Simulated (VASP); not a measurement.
The system is Mg3Fe.

```xyz
4
Lattice="2.9334 0.0000 0.0000 0.0000 4.6696 0.0000 0.0000 0.0000 5.1488" Properties=species:S:1:pos:R:3 pbc="T T T"
Fe    0.0000    0.0000    0.8177
Mg    0.0000    2.3348    4.4169
Mg    1.4667    2.3348    1.6485
Mg    1.4667    0.0000    3.4146
```

The cell comes from a database or a generator and needn't be the stable form of this composition.

```yaml
Program: VASP 6.6.1
Task: relaxation of cell and atoms
Functional: PBE
Potentials_or_basis: VASP PAW PBE potentials, release 64 (Fe, Mg)
Cutoff: 600 eV
k_mesh: 7 × 5 × 4
Occupations: fermi-dirac, width 0.05 eV
Spin: collinear spin, ferromagnetic start
Starting_moments: "[3.0, 0.0, 0.0, 0.0] μB"
Hubbard_terms: Fe d U = 8 eV
```

At the start: pressure 10.6 GPa; volume 17.63 Å³/atom.

Problem. Where does the relaxation end?

Solution. Over 17 steps the energy falls by 137.0 meV/atom and the volume is 20.54 Å³/atom (+16.5 %); space group Pmm2 (No. 25, to 0.05 Å); moment 3.04 μB per cell.

The path:
```
step  energy change (eV)  largest force (eV/Å)  pressure (GPa)  volume (Å³)
   1              0.0000                0.7172           10.60        70.53
   2             -0.5398                0.1790           -0.41        83.12
   3             -0.5401                0.1836           -0.33        82.90
   4             -0.5404                0.1902           -0.19        82.61
   5             -0.5404                0.1963           -0.06        82.36
   6             -0.5437                0.1409           -0.02        82.25
   7             -0.5458                0.0525            0.06        82.08
   8             -0.5465                0.0405            0.02        82.17
   9             -0.5469                0.0386           -0.05        82.29
  10             -0.5471                0.0317            0.00        82.19
  11             -0.5473                0.0266            0.03        82.12
  12             -0.5474                0.0207            0.10        81.96
  13             -0.5476                0.0182            0.03        82.08
  14             -0.5477                0.0169            0.03        82.16
  15             -0.5477                0.0110           -0.07        82.32
  16             -0.5478                0.0115           -0.07        82.27
  17             -0.5478                0.0074            0.00        82.17
```

Final structure:
```xyz
4
Lattice="3.0955 0.0000 0.0000 0.0000 4.9383 0.0000 0.0000 0.0000 5.3757" Properties=species:S:1:pos:R:3 pbc="T T T"
Fe    0.0000    0.0000    0.9030
Mg    0.0000    2.4692    4.5246
Mg    1.5477    2.4692    1.7528
Mg    1.5477    0.0000    3.5710
```

Caveat: the volume moved by over 15 % at a fixed basis, so the end points are rough; the U is typed as a test and isn't derived for this compound.

Run time: the PBE+U cell relaxation behind this (4 atoms in its input) needed 12 min (wall time) on one MPI rank of Intel Xeon Platinum 8375C (Ice Lake). The command was `mpirun -np 1 vasp_std > vasp.out`. The host was shared with other jobs.
